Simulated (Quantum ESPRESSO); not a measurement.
The system is SiC (Moissanite 3C).

```xyz
2
Lattice="0.0000 2.1790 2.1790 2.1790 0.0000 2.1790 2.1790 2.1790 0.0000" Properties=species:S:1:pos:R:3 pbc="T T T"
Si    0.0000    0.0000    0.0000
C     3.2685    3.2685    3.2685
```

* Program: Quantum ESPRESSO 7.5
* Task: phonons
* Functional: PBE
* Potentials or basis: PseudoDojo 0.4.1 SR PBE standard
* Cutoff: 1116 eV
* Density cutoff: 4463 eV
* k mesh: 6 × 6 × 6, shifted
* Occupations: fermi-dirac, width 0.05 eV
* Spin: no spin polarisation
* Mixing beta: 0.5
* Most SCF iterations: 120
* SCF threshold: 4e-10 Ry

The first run showed a gap, so the response started from a second, tighter run with fixed occupations.

The run gives a transverse optical frequency of 790 cm⁻¹, an electronic dielectric constant of 6.92 and Born charges of ±2.70 e.

Question: What are the longitudinal frequency and the static dielectric constant?

Answer: The longitudinal mode lies at 960 cm⁻¹, 170 cm⁻¹ over the transverse one, and the static constant is 10.22. The two agree with the Lyddane-Sachs-Teller relation: (960/790)² = 1.48 and 10.22/6.92 = 1.48.

Caveat: the cell is more than 3 GPa from zero pressure, which shifts response properties.

Time and hardware: the PBE phonon run behind this took 43 s (wall time) on one thread of Intel Xeon 6975P-C (Granite Rapids). The host was shared, so the time is rough.
